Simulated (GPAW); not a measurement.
Runs of GPAW 26.7.0 on HfTe2. Symmetry: P-3m1, No. 164, trigonal system. Conventional cell: a = 3.992 Å, b = 3.992 Å, c = 7.032 Å, α = 90.00°, β = 90.00°, γ = 120.00°. Hf (site symmetry -3m) has 6 Te at 2.89 Å as nearest neighbours. Te (site symmetry 3m) has 3 Hf at 2.89 Å as nearest neighbours. The cell is a database's computed one.

```tsv
level	potentials or basis	cell	k mesh	optimizer	fmax	max steps	target pressure	gap on the mesh (eV)	pressure (GPa)	relaxed volume (Å³/atom)	largest force (eV/Å)
PBE+D4	GPAW PAW data sets (gpaw-data 1.2.1), pw	relaxed	8 × 8 × 4	LBFGS	0.05 eV/Å	100	-	none	-0.1	29.00	-
RPBE	the program's PAW data sets (release 1.2.1) made for this functional, pw	relaxed	8 × 8 × 4	FIRE	0.02 eV/Å	100	-	none	0.0	(a)	0.01
PBEsol+D3(BJ)	PAW data sets generated in the run's folder for this functional, pw	relaxed	8 × 8 × 4	FIRE	0.02 eV/Å	40	-	none	-0.1	26.32	-
PBE	GPAW PAW data sets (gpaw-data 1.2.1), pw	relaxed	6 × 6 × 3	FIRE	0.05 eV/Å	40	-	none	0.0	32.28	0.01
revPBE+D3	the program's PAW data sets (release 1.2.1) made for this functional, pw	relaxed to 2 GPa	6 × 6 × 3	BFGS	0.05 eV/Å	100	2 GPa	none	2.0	-	0.03
```

Alike in all rows: task relaxation of cell and atoms; no spin polarisation; cutoff (eV) 600; smearing fermi-dirac 0.05 eV.

Task: Estimate the missing entries.

Result: (a) 40.67.

Caveats: the real-space grid changes only in steps as the cell moves; the volume moved by over 15 % at a fixed basis, so the end points are rough (some runs); this functional lacks dispersion, which binds the layers, so the pressure and a relaxed spacing across them are unreliable, and here the layers came unbound (some runs); this functional lacks dispersion, which binds the layers, so the pressure and a relaxed spacing across them are unreliable (some runs).

A k mesh can miss the band edges, and the runs leave out spin-orbit coupling on Hf, Te.

A gap of «none» marks a metal or a gap under the smearing width.

Wall time of the runs with 3 atoms in the input: revPBE+D3 cell relaxation, 3.8 min; PBE cell relaxation, 9.6 min; PBE+D4 cell relaxation, 15 min; PBEsol+D3(BJ) cell relaxation, 21 min; RPBE cell relaxation, 31 min. They ran on one thread of Arm Neoverse V1. The times give a sense of scale, and aren't a controlled comparison. The hosts were shared with other jobs.
